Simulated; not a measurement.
Runs of the program on LaSb. It takes space group Fm-3m (No. 225, cubic). Conventional cell: a = 6.490 Å, b = 6.490 Å, c = 6.490 Å, α = 90.00°, β = 90.00°, γ = 90.00°. Around La (site symmetry m-3m) lie 6 Sb at 3.25 Å. Sb (site symmetry m-3m) is surrounded by 6 La at 3.25 Å.

```csv
task,level,potentials or basis,k mesh,cutoff (eV),smearing,basis error allowed,mesh quality,gap on the mesh (eV),pressure (GPa)
band structure,LDA,"all-electron LAPW, scalar-relativistic",7 × 7 × 7,162,fermi-dirac 0.05 eV,0.001 eV/atom,not flagged,-,-2.3
single point,PBEsol,all-electron PAW datasets made for the crystal,6 × 6 × 6,260,fermi-dirac 0.05 eV,-,coarse,none,-0.9
band structure,r2SCAN,"all-electron LAPW, scalar-relativistic",7 × 7 × 7,163,fermi-dirac 0.05 eV,0.001 eV/atom,not flagged,-,2.0
single point,PBEsol,"all-electron LAPW, scalar-relativistic",4 × 4 × 4,163,fermi-dirac 0.03 eV,0.001 eV/atom,coarse,none,(a)
band structure,PBEsol,"all-electron LAPW, scalar-relativistic",5 × 5 × 5,163,fermi-dirac 0.05 eV,0.001 eV/atom,coarse,-,-0.9
```

Alike in all rows: no spin polarisation; cell as given.

Fill in the values left out.

(a) -0.8.

Caveats: some runs use coarse meshes; the k mesh is thin for a metal, which can move the energy by tens of meV per atom (some runs).

A k mesh can miss the band edges, and the runs leave out spin-orbit coupling on La, Sb.

A gap of «none» marks a metal or a gap under the smearing width.

Not every run made on this cell is shown here.

Wall-clock times with 2 atoms in the input: PBEsol single point (2 runs), 1.9 to 5.5 s each; PBEsol band structure, 6.1 s; r2SCAN band structure, 9.2 s; LDA band structure, 12 s. They ran on 2 threads of various AMD EPYC, Arm Neoverse and Intel Xeon processors. The times give a sense of scale, and aren't a controlled comparison. The hosts were shared, and the program was a development build.
